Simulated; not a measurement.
## MoS2 under changes of volume

One of the cells (17.728 Å³/atom); the others are scaled copies at fixed shape and fractional positions:

```
Mo S
1.0
     1.58000    0.91221    6.15000
    -1.58000    0.91221    6.15000
     0.00000   -1.82443    6.15000
Mo S
1 2
Direct
  0.00000 0.00000 0.00000
  0.41700 0.41700 0.41700
  0.25000 0.25000 0.25000
```

Measurements of this composition are mostly on another form, of space group No. 194.

- Program: an electronic-structure code
- Functional: r2SCAN
- Potentials or basis: all-electron LAPW, scalar-relativistic
- Cutoff: 246 eV (chosen from the basis error)
- Basis error allowed: 0.002 eV/atom
- k mesh: 10 × 10 × 10
- Occupations: fermi-dirac, width 0.05 eV
- Spin: no spin polarisation

| volume (Å³/atom) | energy over the lowest point (meV/atom) | pressure (GPa) | gap on the mesh (eV) | largest force (eV/Å) |
| --- | --- | --- | --- | --- |
| 16.664 | 70.81 | 16.1 | 1.01 | 1.538 |
| 17.019 | ? | ? | ? | ? |
| 17.373 | 18.82 | 7.7 | 1.05 | 0.725 |
| 17.728 | 5.67 | 4.2 | 1.06 | 0.363 |
| 18.083 | 0.00 | 1.0 | 1.08 | 0.084 |
| 18.437 | 1.02 | -1.9 | 1.09 | 0.364 |
| 18.792 | 8.10 | -4.5 | 1.08 | 0.650 |

**Question.** What does the run at 17.019 Å³/atom give?

**Answer.** Energy over the lowest point 40.22 meV/atom; pressure 11.7 GPa; gap on the mesh 1.03 eV; largest force 1.116 eV/Å.

Worked out: A Birch-Murnaghan fit of order 3 (a polynomial in V^(-2/3)) to the other rows has its minimum at 18.20 Å³/atom with B0 = V·E''(V) = 150 GPa and B' = 4.4 at fixed shape and positions, which overstates the stiffness. It gives 40.18 meV/atom at 17.019 Å³/atom, against the run's 40.22, and -dE/dV = 11.7 GPa, against 11.7. A parabola through the other rows of the gap, of slope 1.02 eV per unit of ln V there, gives 1.03 eV, against the run's 1.03.

Energies are extrapolated to zero smearing.

Caveats: forces of over 1 eV/Å show positions far from the minimum, so gaps and moduli don't describe the material at rest (some runs).

A mesh can miss the band edges. Spin-orbit coupling on Mo is left out.

Cost: 7 timed runs behind this (r2SCAN single point; inputs of 3 atoms) took 49 to 50 s of wall time each (median 50 s), on 2 threads of Arm Neoverse V1. Launch command: `dft run input.yaml --threads 2 --pin off --max-ram 6144MiB --backend cpu --events-out ev --progress --plain --runs-dir out`. The hosts were shared with other jobs. The program was a development build.
